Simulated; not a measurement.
# LaP

```
La P
1.0
     0.00000    3.03325    3.03325
     3.03325    0.00000    3.03325
     3.03325    3.03325    0.00000
La P
1 1
Direct
  0.00000 0.00000 0.00000
  0.50000 0.50000 0.50000
```

Atoms are numbered in the order listed.

Structure from Materials Project entry mp-2384 (possibly hypothetical), not relaxed further.

No spin–orbit coupling, which matters for the heavy atoms here.

Methods: DFT, r2SCAN, all-electron LAPW, scalar-relativistic; DFT, r2SCAN, PAW with the program's default frozen-core files, scalar-relativistic.

For LAPW: a Γ-centred 12×12×12 k mesh, Fermi–Dirac smearing of 0.05 eV, basis error target 1 meV/atom, no spin polarisation. PAW takes a cutoff of 500 eV at this cell (files made with PBE, cores remade for this functional). The runs share mesh, smearing and spin set-up. Values come from LAPW unless marked.

| Item | Value |
| --- | --- |
| Band gap | 0.10 eV, indirect from Γ to X (0.5, 0, 0.5) (so small a gap may close at points that the mesh and path miss) |
| Löwdin charges (with 0.03 e of the cell spilling out of the atomic basis, so their sizes and signs hang on that basis) | La1 0.57, P2 -0.55 e |
| Bader charges (from the PAW run) | La1 +1.73, P2 -1.73 e |
| Volume per atom | 27.91 Å³ |

Q: Predict this quantity. Pressure at this cell.

A: 0.19 GPa.

Q: Give the computed value. Smallest direct gap on the path.

A: 0.34 eV.

Run times: of two timed runs behind this (inputs of 2 atoms), the shorter took 14 s of wall time and the longer 16 s, on one thread (processor not recorded). The program was a development build.
